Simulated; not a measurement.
The system is BiClO.

```
CELL_PARAMETERS angstrom
3.88551 0.00000 0.00000
0.00000 3.88551 0.00000
0.00000 0.00000 7.34890
ATOMIC_POSITIONS crystal
Bi 0.00000 0.50000 0.67096
Bi 0.50000 0.00000 0.32904
Cl 0.50000 0.00000 0.85280
Cl 0.00000 0.50000 0.14720
O 0.50000 0.50000 0.50000
O 0.00000 0.00000 0.50000
```

| Quantity | Value |
| --- | --- |
| Program | unnamed code |
| Task | relaxation of cell and atoms |
| Functional | PBEsol |
| Dispersion | D4 |
| Potentials or basis | built-in PAW |
| Cutoff | 420 eV (not typed: the program's choice for these potentials) |
| k mesh | 7 × 7 × 4 |
| Occupations | fermi-dirac, width 0.05 eV |
| Spin | no spin polarisation |

At the start: volume 18.49 Å³/atom.

Task: How do energy, volume and symmetry change on relaxing?

Result: It ends after 8 steps and the volume is 17.92 Å³/atom (-3.1 %); space group P4/nmm (No. 129, to 0.05 Å).

The path:
| step | energy change (eV) | largest force (eV/Å) | volume (Å³) |
| --- | --- | --- | --- |
| 1 | 0.0000 | 0.0919 | 110.95 |
| 2 | -0.0129 | 0.2254 | 106.75 |
| 3 | -0.0223 | 0.0694 | 108.04 |
| 4 | -0.0233 | 0.0134 | 108.02 |
| 5 | -0.0244 | 0.0083 | 107.62 |
| 6 | -0.0197 | 0.0081 | 107.62 |
| 7 | -0.0200 | 0.0030 | 107.51 |
| 8 | -0.0197 | 0.0030 | 107.51 |

Final structure:
```cif
data_structure
_symmetry_space_group_name_H-M 'P 1'
_symmetry_Int_Tables_number 1
_cell_length_a 3.8674
_cell_length_b 3.8674
_cell_length_c 7.1883
_cell_angle_alpha 90.000
_cell_angle_beta 90.000
_cell_angle_gamma 90.000
_cell_volume 107.51
loop_
_atom_site_label
_atom_site_type_symbol
_atom_site_fract_x
_atom_site_fract_y
_atom_site_fract_z
_atom_site_occupancy
Bi1 Bi 0.00000 0.50000 0.67524 1
Bi2 Bi 0.50000 0.00000 0.32476 1
Cl1 Cl 0.50000 0.00000 0.85593 1
Cl2 Cl 0.00000 0.50000 0.14407 1
O1 O 0.50000 0.50000 0.50000 1
O2 O 0.00000 0.00000 0.50000 1
```

The cell as given is a measured one (18.49 Å³/atom); PBEsol+D4 puts the equilibrium volume -3.1 % from it, thermal expansion not counted.

Caveat: the plane-wave basis is chosen anew once the cell has moved, so the energies of steps on either side of that aren't comparable; the PAW data sets come from PBE, with cores solved anew for the run's functional, which leaves a small shift of forces and pressure.

Cost: the PBEsol+D4 cell relaxation behind this (6 atoms in its input) took 33 s of wall time on 2 threads of Arm Neoverse V1, with a peak memory of 0.44 GiB. Launch command: `dft run input.yaml --threads 2 --pin off --max-ram 5632MiB --backend cpu --events-out ev --progress --plain --runs-dir out`. The host was shared with other jobs. The program was a development build.
